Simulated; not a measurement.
Single points with PBE, PAW, spin-restricted, at the geometries given.

Task: Rank them by band gap on the k mesh, smallest first (a metal counts as zero).
A.
Pd (420 eV, 15×15×15 mesh on the cell that ran, as a rule the primitive one, fermi-dirac 0.1 eV)
```cif
data_structure
_symmetry_space_group_name_H-M 'Fm-3m'
_symmetry_Int_Tables_number 225
_cell_length_a 3.9401
_cell_length_b 3.9401
_cell_length_c 3.9401
_cell_angle_alpha 90.000
_cell_angle_beta 90.000
_cell_angle_gamma 90.000
_cell_volume 61.17
loop_
_atom_site_label
_atom_site_type_symbol
_atom_site_symmetry_multiplicity
_atom_site_Wyckoff_symbol
_atom_site_fract_x
_atom_site_fract_y
_atom_site_fract_z
_atom_site_occupancy
Pd1 Pd 4 a 0.00000 0.00000 0.00000 1
```
B.
BaPbO3 (420 eV, 5×5×6 mesh on the cell that ran, as a rule the primitive one, fermi-dirac 0.014 eV)
```
O Ba Pb
1.0
     0.04128    4.28676    4.31198
     0.04128   -4.28676    4.31198
     4.28289    0.00000   -4.31198
O Ba Pb
6 2 2
Direct
  0.72350 0.27650 0.00000
  0.27650 0.72350 0.00000
  0.19260 0.19260 0.44760
  0.80740 0.80740 0.55240
  0.28500 0.71500 0.50000
  0.71500 0.28500 0.50000
  0.25320 0.25320 0.00420
  0.74680 0.74680 0.99580
  0.50000 0.00000 0.50000
  0.00000 0.50000 0.50000
```
C.
WSe2 (420 eV, 9×9×2 mesh on the cell that ran, as a rule the primitive one, fermi-dirac 0.1 eV)
```cif
data_structure
_symmetry_space_group_name_H-M 'P6_3/mmc'
_symmetry_Int_Tables_number 194
_cell_length_a 3.3290
_cell_length_b 3.3290
_cell_length_c 13.1239
_cell_angle_alpha 90.000
_cell_angle_beta 90.000
_cell_angle_gamma 120.000
_cell_volume 125.96
loop_
_atom_site_label
_atom_site_type_symbol
_atom_site_symmetry_multiplicity
_atom_site_Wyckoff_symbol
_atom_site_fract_x
_atom_site_fract_y
_atom_site_fract_z
_atom_site_occupancy
W1 W 2 d 0.33333 0.66667 0.75000 1
Se1 Se 4 f 0.33333 0.66667 0.12100 1
```

Result: A (metal), B (0.16 eV), C (1.08 eV).

Origins: Pd, a database entry at a rescaled volume; BaPbO3, a database entry at a rescaled volume; WSe2, a database entry at a rescaled volume. Caveats for one or more cells: many states at the Fermi level without spin polarisation, so a magnetic state may lie lower; no spin-orbit coupling, which can shift this gap by tenths of an eV.

Cost: 3 timed runs behind this took 3.3 to 63 s of wall time each, on one thread (processor not recorded). The program was a development build.
